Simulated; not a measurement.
All numbers below come from DFT PBE, scalar-relativistic, plane waves, PAW. All cells share a 420 eV cutoff and Γ-centred k meshes spaced at most about 0.3 Å⁻¹ (2π included). No spin polarisation.

Each guess is relaxed in cell and atoms at zero pressure, on a coarse mesh first where it starts far from rest and then on a converged one. The steps can't lower the symmetry of the start, but it can rise. Energies are static (0 K, no zero-point motion).

Two unrelaxed guesses for Al₃GaN₄:

A.

Space group P4/mmm (No. 123). a = 3.352 Å, b = 3.352 Å, c = 9.482 Å, α = 90.00°, β = 90.00°, γ = 90.00°
```csv
atom,site,symmetry,x,y,z
Al,2g,4mm,0.0000,0.0000,0.2500
Al,1d,4/mmm,0.5000,0.5000,0.5000
Ga,1c,4/mmm,0.5000,0.5000,0.0000
N,1a,4/mmm,0.0000,0.0000,0.0000
N,2h,4mm,0.5000,0.5000,0.2500
N,1b,4/mmm,0.0000,0.0000,0.5000
```

B.

Space group I-42m (No. 121). a = 4.741 Å, b = 4.741 Å, c = 9.482 Å, α = 90.00°, β = 90.00°, γ = 90.00°
| atom | site | symmetry | x | y | z |
| --- | --- | --- | --- | --- | --- |
| Al | 4d | -4.. | 0.0000 | 0.5000 | 0.2500 |
| Al | 2b | -42m | 0.5000 | 0.5000 | 0.0000 |
| Ga | 2a | -42m | 0.0000 | 0.0000 | 0.0000 |
| N | 8i | ..m | 0.7500 | 0.2500 | 0.3750 |

Task: Do they relax into the same structure? If not, which is lower?

Result: No. B ends lower, by 253 meV/atom. A: P4/mmm at 13.3 Å³/atom → P4/mmm at 8.8 Å³/atom; B: I-42m at 13.3 Å³/atom → I-42m at 10.9 Å³/atom. Counting N atoms around Al and Ga (those within 1.25 times the shortest such distance or 1.15 times the sum of covalent radii), the end of A has Al 6, Ga 6 and the end of B has Al 4, Ga 4. End of A. Conventional cell: a = 2.914 Å, c = 8.261 Å. Al on a site of symmetry 4mm is surrounded by 6 N at 2.03–2.10 Å; Ga is surrounded by 6 N at 2.06–2.12 Å; N on a site of symmetry 4/mmm is surrounded by 4 Ga at 2.06 Å and 2 Al at 2.10 Å; 3 more sites not described. End of B. Conventional cell: a = 4.439 Å, c = 8.875 Å. Al on a site of symmetry -4 is surrounded by 4 N at 1.91 Å; Ga has 4 N at 1.97 Å; around N lie 3 Al at 1.90–1.91 Å and 1 Ga at 1.97 Å; 1 more site not described.

Ends held by symmetry can be saddle points. Neither end is the lowest form computed: that has Al and Ga ordered on wurtzite sites, space group Pm (No. 6), is reached from a Materials Project cell and lies 12 meV/atom below the better end. Some types were kept out of the candidates beforehand, so the set may lack a known form.
